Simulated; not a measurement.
MgSi: the effect of target pressure

Crystal: MgSi.

```xyz
4
Lattice="5.3304 -1.4828 0.0000 5.3304 1.4828 0.0000 -1.6527 0.0000 4.4806" Properties=species:S:1:pos:R:3 pbc="T T T"
Si    3.4431    0.0000    0.7096
Si    5.5650    0.0000    3.7710
Mg    0.6088    0.0000    1.4071
Mg    8.3993    0.0000    3.0735
```

The cell comes from a database or a generator and needn't be the stable form of this composition.

Alike in all runs:

- Program: an electronic-structure code
- Task: relaxation of cell and atoms
- Functional: PBEsol
- Potentials or basis: built-in PAW
- Cutoff: 420 eV (not typed: the program's choice for these potentials)
- k mesh: 9 × 9 × 6
- Occupations: fermi-dirac, width 0.05 eV
- Spin: no spin polarisation

Each run relaxes the cell or the atoms first.

| target pressure | relaxed volume (Å³/atom) |
| --- | --- |
| 0 GPa | 17.42 |
| 2 GPa | 16.94 |
| 5 GPa | 16.32 |
| 10 GPa | ? |
| 20 GPa | 14.26 |
| 30 GPa | 13.37 |

Question: What does the run with target pressure 10 GPa give?

Answer: Relaxed volume 15.49 Å³/atom.

Worked out: In Murnaghan's law V^(-B') rises as a straight line in P. The other rows fit best with B' = 3.5, V0 = 17.41 Å³/atom and B0 = 69 GPa, which gives 15.49 Å³/atom at 10 GPa, against the run's 15.49.

Caveats: the plane-wave basis is chosen anew once the cell has moved, so the energies of steps on either side of that aren't comparable; the PAW data sets come from PBE, with cores solved anew for the run's functional, which leaves a small shift of forces and pressure; the volume moved by over 15 % (some runs).

Run times: 6 timed runs behind this (PBEsol cell relaxation; inputs of 4 atoms) needed 8.9 to 12 s of wall time each (median 10 s), on 2 threads of AMD EPYC 9R45 (Zen 5). Launch command: `dft run input.yaml --threads 2 --pin off --max-ram 5632MiB --backend cpu --events-out ev --progress --plain --runs-dir out`. The hosts were shared, and the program was a development build.
